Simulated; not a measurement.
A relaxation computed with an electronic-structure code, from input to last step.

```yaml
crystal:
  lattice:
    - [3.7339735159, 0.0, 0.0]
    - [0.0, 3.7339735159, 0.0]
    - [0.0, 0.0, 5.271272136]
  atoms:
    - { symbol: Al, position: [0.5, 0.5, 0.5] }
    - { symbol: Ga, position: [0.0, 0.0, 0.0] }
    - { symbol: P, position: [0.0, 0.5, 0.2507385255] }
    - { symbol: P, position: [0.5, 0.0, 0.7492614745] }
basis:
  ecutwfc: 420
kpoints:
  mp_grid: { grid: [8, 8, 6] }
hamiltonian:
  xc: pbe
scf:
  occupations: { method: gaussian, width: 0.02 }
output:
  forces: true
  stress: true
  eigenvalues: true
relax:
  adjacent_minimum: "off"
  f_tol: 0.01
  max_steps: 30
  cell: { stress_tol: 0.1, fix: [volume] }
```

```bash
dft run input.yaml --threads 1 --pin off --max-ram 2560MiB --backend cpu --events-out ev --progress --plain --runs-dir out
```

Theory: DFT PBE, scalar-relativistic, plane waves, PAW.

The volume is held at 0.88 times that of the relaxed cell.

Of 3 frames 3 are shown, positions in Å and forces in eV/Å; the SCF threshold varies from step to step. Steps run on the plane waves of an earlier cell, with a Pulay correction in the pressure. The basis is chosen afresh for the last frame, the zero of the energies, and at times for earlier ones too; energy and pressure step there, also at an unchanged geometry.

```xyz
4
Lattice="3.7340 0.0000 0.0000 0.0000 3.7340 0.0000 0.0000 0.0000 5.2713" Properties=species:S:1:pos:R:3:forces:R:3 pbc="T T T" step=1 free_energy_over_end_meV_per_atom=0.00 pressure_GPa=13.46
Al    1.8670    1.8670    2.6356    0.0000    0.0000    0.0000
Ga    0.0000    0.0000    0.0000    0.0000    0.0000    0.0000
P     0.0000    1.8670    1.3217    0.0000    0.0000   -0.0131
P     1.8670    0.0000    3.9496    0.0000    0.0000    0.0131
4
Lattice="3.7342 0.0000 0.0000 0.0000 3.7342 0.0000 0.0000 0.0000 5.2705" Properties=species:S:1:pos:R:3:forces:R:3 pbc="T T T" step=2 free_energy_over_end_meV_per_atom=0.00 pressure_GPa=13.45
Al    1.8671    1.8671    2.6353    0.0000    0.0000    0.0000
Ga    0.0000    0.0000    0.0000    0.0000    0.0000    0.0000
P     0.0000    1.8671    1.3209    0.0000    0.0000   -0.0019
P     1.8671    0.0000    3.9496    0.0000    0.0000    0.0019
4
Lattice="3.7342 0.0000 0.0000 0.0000 3.7342 0.0000 0.0000 0.0000 5.2705" Properties=species:S:1:pos:R:3:forces:R:3 pbc="T T T" step=3 free_energy_over_end_meV_per_atom=0.00 pressure_GPa=13.45
Al    1.8671    1.8671    2.6353    0.0000    0.0000    0.0000
Ga    0.0000    0.0000    0.0000    0.0000    0.0000    0.0000
P     0.0000    1.8671    1.3209    0.0000    0.0000   -0.0019
P     1.8671    0.0000    3.9496    0.0000    0.0000    0.0019
```

The run took 26 s on 1 thread of Arm Neoverse V2, with other jobs on the host, peak memory 0.39 GiB.